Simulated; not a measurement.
**La3Al with kpoints.mp_grid.grid changed**

Computed with a plane-wave PAW code (scalar-relativistic, PAW set soft_2): PBEsol, no spin polarisation, 420 eV cutoff, k-mesh 6×6×6. These are the settings of the reference run.

Cell:

```
CELL_PARAMETERS angstrom
7.07685 0.00000 0.00000
-3.53843 6.12874 0.00000
0.00000 0.00000 5.37288
ATOMIC_POSITIONS crystal
Al 0.66667 0.33333 0.75000
Al 0.33333 0.66667 0.25000
La 0.18113 0.36227 0.75000
La 0.63773 0.81887 0.75000
La 0.18113 0.81887 0.75000
La 0.81887 0.63773 0.25000
La 0.36227 0.18113 0.25000
La 0.81887 0.18113 0.25000
```

The reference run of this cell is solved again as a single point with these keys changed:

| key | reference run | changed run |
| --- | --- | --- |
| kpoints.mp_grid.grid | [6, 6, 6] | [8, 8, 8] |

**Question.** How does the changed run end?

**Answer.** 

```
                                    quantity  reference run  changed run
energy, changed less reference (meV an atom)              0          1.8
                              pressure (GPa)            0.0          0.0
                        largest force (eV/Å)           0.00         0.00
                        gap on the mesh (eV)           0.00         0.00
```

The energy moves by 1.8 meV an atom (0.01 eV for the cell). It took 6 iterations from the trained starting density.

Caveats: a single point, atoms not relaxed again.

Timing: of two timed runs behind this (inputs of 8 atoms), the shorter took 7.6 s of wall time and the longer 26 s, on 8 threads of Arm Neoverse V1. Among them: PBEsol cell relaxation, 26 s. Launch command: `dft run input.yaml --threads 8 --pin off --max-ram 14336MiB --backend cpu --events-out ev --progress --plain --runs-dir out`. The hosts were shared, so the times are rough. The program was a development build.
